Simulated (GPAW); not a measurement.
The system is CaSi3Ir.

```
CELL_PARAMETERS angstrom
-2.09450 2.09450 4.94328
2.09450 -2.09450 4.94328
2.09450 2.09450 -4.94328
ATOMIC_POSITIONS crystal
Ir 0.64712 0.64712 0.00000
Ca 0.99997 0.99997 0.00000
Si 0.75904 0.25904 0.50000
Si 0.25904 0.75904 0.50000
Si 0.40895 0.40895 0.00000
```

The cell is a database's computed one.

Base run:

```yaml
Program: GPAW 26.7.0
Functional: BLYP
Potentials_or_basis: PAW data sets generated in the run's folder for this functional
Cutoff: 600 eV
Basis: pw
k_mesh: 7 × 7 × 7
Occupations: fermi-dirac, width 0.05 eV
Spin: no spin polarisation
```

Its results: pressure 7.3 GPa; largest force 0.214 eV/Å.

Task: The run is repeated on the same cell with these changes: functional from BLYP to revPBE; potentials or basis from PAW data sets generated in the run's folder for this functional to the program's PAW data sets (release 1.2.1) made for this functional. What comes out?

Result: Pressure 4.0 GPa; largest force 0.175 eV/Å.

Wall time of the runs with 5 atoms in the input: BLYP band structure, 7.4 min; revPBE band structure, 7.5 min. They ran on one thread of Arm Neoverse V1. The times give a sense of scale, and aren't a controlled comparison. The hosts were shared, so the times are rough.
